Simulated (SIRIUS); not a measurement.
# TaTi (P1) in SIRIUS: single point with PBE

Aim: the single point of TaTi with PBE.

All numbers are computed with SIRIUS 7.10.0; they aren't measurements. Logs are shortened: lines on timing, memory, paths and dates and some standing lists are left out, and cuts for length are marked. The log counts tension as positive stress, the text compression.

## (1) The cell of the first run

The typed cell holds 2 atoms: a = 2.819 Å, b = 2.819 Å, c = 4.684 Å, α = 90.00°, β = 90.00°, γ = 109.20°.

The cell comes from a database or a generator and needn't be the stable form of this composition.

## (2) Single point, PBE (atoms moved at random, drawn with an rms of 0.05 Å)

sirius.json reads:

```json
{
  "control": {
    "processing_unit": "cpu",
    "verbosity": 2,
    "num_bands_to_print": 20,
    "print_forces": true,
    "print_stress": true
  },
  "parameters": {
    "electronic_structure_method": "pseudopotential",
    "xc_functionals": ["XC_GGA_X_PBE", "XC_GGA_C_PBE"],
    "gk_cutoff": 9.2,
    "pw_cutoff": 18.4,
    "ngridk": [10, 10, 6],
    "shiftk": [0, 0, 0],
    "smearing": "fermi_dirac",
    "smearing_width": 0.0018374661,
    "num_bands": 20,
    "num_mag_dims": 0,
    "num_dft_iter": 100,
    "energy_tol": 1e-08,
    "density_tol": 1e-06
  },
  "iterative_solver": {
    "type": "davidson",
    "min_tolerance": 1e-09,
    "tolerance_scale": [0.1, 0.25]
  },
  "mixer": {
    "type": "anderson",
    "beta": 0.7,
    "max_history": 8
  },
  "settings": {
    "tol_ne": 1e-10,
    "pseudo_grid_cutoff": 6.5
  },
  "unit_cell": {
    "lattice_vectors": [
      [3.085687830762, -4.341631881841, 0.0],
      [3.085687830762, 4.341631881841, 0.0],
      [0.0, 0.0, 8.851720356602]
    ],
    "atom_coordinate_units": "lattice",
    "atom_types": ["Ti", "Ta"],
    "atom_files": {
      "Ti": "Ti.json",
      "Ta": "Ta.json"
    },
    "atoms": {
      "Ti": [
        [0.565535, 0.567725, 0.509378]
      ],
      "Ta": [
        [0.953303, 0.934695, 0.991118]
      ]
    }
  }
}
```

Potentials or basis: PseudoDojo 0.4.1 PBE standard (scalar relativistic).

Started as:

```sh
$ upf_to_json Ti.upf
$ upf_to_json Ta.upf
$ OMP_NUM_THREADS=1 sirius.scf --input=sirius.json --output=out.json --task=0
```

What it wrote:

```text
[info] SIRIUS version : 7.10.0
[info] number of MPI ranks           : 1
[info] MPI grid                      : 1 1
[info] maximum number of OMP threads : 1
[fft] FFT context for density and potential
[fft] =====================================
[fft]   comm size                             : 1
[fft]   plane wave cutoff                     : 18.4
[fft]   grid size                             : 36 36 54   total : 69984
[fft]   grid limits                           : -17 18   -17 18   -26 27
[fft]   number of G-vectors within the cutoff : 12479
[fft]   local number of G-vectors             : 12479
[fft]   number of G-shells                    : 3443
[fft] FFT context for coarse grid
[fft] =====================================
[fft]   comm size                             : 1
[fft]   plane wave cutoff                     : 18.4
[fft]   grid size                             : 36 36 54   total : 69984
[fft]   grid limits                           : -17 18   -17 18   -26 27
[fft]   number of G-vectors within the cutoff : 12479
[fft]   local number of G-vectors             : 12479
[fft]   number of G-shells                    : 3443
[unit cell] lattice vectors
[unit cell]   a1 :       3.0856878308     -4.3416318818      0.0000000000
[unit cell]   a2 :       3.0856878308      4.3416318818      0.0000000000
[unit cell]   a3 :       0.0000000000      0.0000000000      8.8517203566
[unit cell] reciprocal lattice vectors
[unit cell]   b1 :       1.0181174590     -0.7235971955      0.0000000000
[unit cell]   b2 :       1.0181174590      0.7235971955     -0.0000000000
[unit cell]   b3 :      -0.0000000000      0.0000000000      0.7098264579
[unit cell] unit cell volume :       237.17159070 [a.u.^3]
[unit cell] 1/sqrt(omega)    :         0.06493348
[unit cell] MT volume        :         0.00000000 ( 0.00%)
[unit cell] IT volume        :       237.17159070 (100.00%)
[unit cell] number of atom types : 2
[unit cell] type id : 0 symbol : Ti mt_radius :  15.850000 num_atoms : 1
[unit cell] type id : 1 symbol : Ta mt_radius :  14.490000 num_atoms : 1
[unit cell] total number of atoms : 2
[unit cell] number of symmetry classes : 2
[unit cell] number of PAW atoms : 0
[unit cell] atom id  type id  class id             position                      vector_field
[unit cell] ------------------------------------------------------------------------------------------
[unit cell]      0        0        0      0.56554   0.56773   0.50938      0.00000   0.00000   0.00000
[unit cell]      1        1        1      0.95330   0.93470   0.99112      0.00000   0.00000   0.00000
[unit cell] atom id         position (Cartesian, a.u.)
[unit cell] ---------------------------------------------
[unit cell]      0       3.496887    0.009508    4.508872
[unit cell]      1       5.825772   -0.080789    8.773099
[unit cell] class id : 0 atom id : 0
[unit cell] class id : 1 atom id : 1
[unit cell] minimum bond length:     4.859578
[unit cell] total number of pseudo wave-functions: 20
[sym] space group number   : 1
[sym] international symbol : P1
[sym] Hall symbol          : P 1
[sym] space group transformation matrix :
[sym]   1.0000  0.0000  0.0000
[sym]   0.0000  1.0000  0.0000
[sym]   0.0000  0.0000  1.0000
[sym] space group origin shift :
[sym]   0.0000  0.0000  0.0000
[... 290 lines left out ...]
[find] iteration : 11, RMS : 1.429006777841e-07, energy difference : -6.532509644330e-08
[find] Hartree energy of density residual : 1.928774279041e-11
[find] bands are converged : true
[find] iterative solver converged : true
[find] +------------------------------+
[find] | SCF iteration  12 out of 100|
[find] +------------------------------+
[diagonalize] iterative solver tolerance (occupied, empty): 1e-09 1e-09
[diagonalize] average number of iterations: 1.01974
[diagonalize] Lowest band energies
[diagonalize] ik:    0   -1.880677   -1.485747   -0.663428   -0.635801   -0.625900   -0.606041   -0.604541   -0.601788    0.328267    0.466603    0.553018    0.600754    0.607957    0.633677    0.640941    0.685613    0.692076    0.731241    0.754579    0.774803
[diagonalize] ik:    1   -1.880436   -1.485510   -0.662646   -0.637751   -0.627651   -0.606754   -0.605069   -0.602671    0.339811    0.476516    0.554238    0.597446    0.611028    0.620854    0.635912    0.684649    0.690293    0.728115    0.753861    0.795015
[diagonalize] ik:    2   -1.879804   -1.484891   -0.660564   -0.644919   -0.629954   -0.610392   -0.606020   -0.603602    0.371257    0.501474    0.554262    0.573566    0.596200    0.622474    0.643925    0.681373    0.686336    0.730825    0.749705    0.843693
[diagonalize] ik:    3   -1.879020   -1.484121   -0.658193   -0.654812   -0.631052   -0.615825   -0.606922   -0.604055    0.413869    0.521379    0.541776    0.560573    0.585190    0.604347    0.675960    0.682676    0.695631    0.744140    0.752784    0.899008
[diagonalize] ik:    4   -1.878384   -1.483496   -0.663751   -0.655305   -0.631569   -0.620262   -0.607719   -0.604312    0.452755    0.520108    0.525893    0.566086    0.584141    0.589300    0.674848    0.697110    0.736144    0.739803    0.780841    0.895552
[diagonalize] ...
[diagonalize] ik:  299   -1.877957   -1.483110   -0.667857   -0.654276   -0.635702   -0.619042   -0.608374   -0.604448    0.466210    0.469921    0.543466    0.562291    0.614762    0.617952    0.683389    0.697858    0.740753    0.769924    0.779006    0.829230
[diagonalize] ik:  300   -1.877487   -1.482668   -0.665678   -0.652931   -0.642985   -0.619272   -0.608860   -0.607556    0.485092    0.494368    0.550601    0.564050    0.583392    0.593304    0.671655    0.682195    0.746475    0.766971    0.798501    0.860114
[diagonalize] ik:  301   -1.876905   -1.482121   -0.663974   -0.652118   -0.649818   -0.620359   -0.611264   -0.608654    0.501445    0.506144    0.534533    0.546002    0.585746    0.593225    0.687063    0.698253    0.736825    0.750723    0.825221    0.886984
[diagonalize] ik:  302   -1.876433   -1.481676   -0.665628   -0.654106   -0.649380   -0.622225   -0.612783   -0.608913    0.480252    0.509554    0.528491    0.550018    0.589678    0.600550    0.705242    0.720475    0.729906    0.776180    0.843707    0.889971
[diagonalize] ik:  303   -1.876252   -1.481506   -0.667322   -0.654060   -0.648888   -0.623159   -0.613131   -0.609010    0.470064    0.510402    0.521751    0.553448    0.596796    0.607334    0.702624    0.709047    0.739169    0.829284    0.861750    0.869178
[find] Charges and magnetic moments
[find] --------------------------------------------------------------------------------
[find] total charge          : 25.000000
[find] Energy
[find] --------------------------------------------------------------------------------
[find] valence_eval_sum               :      -9.61349164
[find] <rho|V^{XC}>                   :     -19.97005279
[find] <rho|E^{XC}>                   :     -23.55307884
[find] <mag|B^{XC}>                   :       0.00000000
[find] <rho|V^{H}>                    :      39.36193552
[find] one-electron contribution      :     -29.00537437 (Ha),     -58.01074874 (Ry)
[find] hartree contribution           :      19.68096776
[find] xc contribution                :     -23.55307884
[find] ewald contribution             :     -91.56544973
[find] PAW contribution               :       0.00000000
[find] smearing (-TS)                 :      -0.00101199
[find] SCF correction                 :      -0.00000022
[find] Total energy                   :    -124.44293539 (Ha),    -248.88587079 (Ry)
[find] Free energy (E-TS)             :    -124.44394738 (Ha),    -248.88789476 (Ry)
[find] band gap (eV)                  :       0.00000000
[find] Efermi                         :       0.58847291
[find] iteration : 12, RMS : 1.187219394166e-07, energy difference : -8.311218380186e-10
[find] Hartree energy of density residual : 1.952003030994e-11
[find] bands are converged : true
[find] iterative solver converged : true
[find] converged after 13 SCF iterations!
[find] Charges and magnetic moments
[find] --------------------------------------------------------------------------------
[find] total charge          : 25.000000
[find] Energy
[find] --------------------------------------------------------------------------------
[find] valence_eval_sum               :      -9.61349164
[find] <rho|V^{XC}>                   :     -19.97005279
[find] <rho|E^{XC}>                   :     -23.55307884
[find] <mag|B^{XC}>                   :       0.00000000
[find] <rho|V^{H}>                    :      39.36193552
[find] one-electron contribution      :     -29.00537437 (Ha),     -58.01074874 (Ry)
[find] hartree contribution           :      19.68096776
[find] xc contribution                :     -23.55307884
[find] ewald contribution             :     -91.56544973
[find] PAW contribution               :       0.00000000
[find] smearing (-TS)                 :      -0.00101199
[find] SCF correction                 :      -0.00000022
[find] Total energy                   :    -124.44293539 (Ha),    -248.88587079 (Ry)
[find] Free energy (E-TS)             :    -124.44394738 (Ha),    -248.88789476 (Ry)
[find] band gap (eV)                  :       0.00000000
[find] Efermi                         :       0.58847291
[ground_state] === stress tensor components [kbar] ===
[ground_state] === stress_kin ===
[ground_state] -33633.559326   21.832418  -36.364113
[ground_state]    21.832418-33784.120075    1.535428
[ground_state]   -36.364113    1.535428-33720.984640
[ground_state] === stress_har ===
[ground_state] -7732.882894   89.944639 -225.749257
[ground_state]    89.944639-8234.035002    0.240782
[ground_state]  -225.749257    0.240782-8447.219775
[ground_state] === stress_ewald ===
[ground_state] 38734.113080  164.767820 -568.250558
[ground_state]   164.76782037773.355471    4.075952
[ground_state]  -568.250558    4.07595237078.993389
[ground_state] === stress_vloc ===
[ground_state]  5246.725231 -266.601267  783.410776
[ground_state]  -266.601267 6789.889938   -5.000925
[ground_state]   783.410776   -5.000925 7547.948301
[ground_state] === stress_xc ===
[ground_state] -4134.789615    0.459742   -1.434544
[ground_state]     0.459742-4138.566558    0.035147
[ground_state]    -1.434544    0.035147-4139.079829
[ground_state] === stress_core ===
[ground_state] 11552.617271   -0.118992    0.522922
[ground_state]    -0.11899211554.912265   -0.046591
[ground_state]     0.522922   -0.04659111550.953353
[ground_state] === stress_nonloc ===
[ground_state] -10017.599047   -7.674961   21.820414
[ground_state]    -7.674961-10005.979828   -0.936410
[ground_state]    21.820414   -0.936410-9910.472823
[ground_state] === stress_us_nl ===
[ground_state] -10017.599047   -7.674961   21.820414
[ground_state]    -7.674961-10005.979828   -0.936410
[ground_state]    21.820414   -0.936410-9910.472823
[ground_state] === stress_total ===
[ground_state]    14.624700    2.609398  -26.044359
[ground_state]     2.609398  -44.543789   -0.096616
[ground_state]   -26.044359   -0.096616  -39.862024
[ground_state] ==== total Forces in Ha/bohr =====
[ground_state] atom:    0, force:      -0.0241960      0.0003633     -0.0098933
[ground_state] atom:    1, force:       0.0241960     -0.0003634      0.0098929
[ground_state] ==== ultrasoft contribution from Qij =====
[ground_state] atom:    0, force:       0.0000000      0.0000000      0.0000000
[ground_state] atom:    1, force:       0.0000000      0.0000000      0.0000000
[ground_state] ==== non-local contribution from Beta-projector =====
[ground_state] atom:    0, force:       0.0055321     -0.0029742      0.0221888
[ground_state] atom:    1, force:       0.0165866      0.0022166     -0.0028025
[ground_state] ==== contribution from local potential =====
[ground_state] atom:    0, force:       0.6219327      0.0039328      1.1906089
[ground_state] atom:    1, force:      -0.6412282     -0.0032606     -1.2106073
[ground_state] ==== contribution from core density =====
[ground_state] atom:    0, force:       0.0001669      0.0000770     -0.0008292
[ground_state] atom:    1, force:      -0.0029898      0.0000083      0.0014411
[ground_state] ==== Ewald forces from ions =====
[ground_state] atom:    0, force:      -0.6518273     -0.0006722     -1.2218607
[ground_state] atom:    1, force:       0.6518273      0.0006722      1.2218607
[~DFT_ground_state] local op. applied: 184829
[~DFT_ground_state] evp. work count: 37457.5
[~DFT_ground_state] number of iterative solver steps: 10890
```

Run time: 8.2 min. Hardware: 1 thread of Arm Neoverse V1, shared host; peak memory 2.2 GiB.

Results:

| Item | Value |
| --- | --- |
| Free energy | -3386.2923 eV |
| Pressure | 2.3 GPa |
| Largest force | 1.344 eV/Å |
| Band gap on the k mesh | none (metal or under the smearing width) |

Forces on the atoms (eV/Å):
```
Ti  -1.244  0.019 -0.509
Ta   1.244 -0.019  0.509
```

Stress tensor (GPa, compression positive):
```
-1.46 -0.26  2.60
-0.26  4.45  0.01
 2.60  0.01  3.99
```

The run has no spin-orbit coupling, so splittings on Ta are missing.
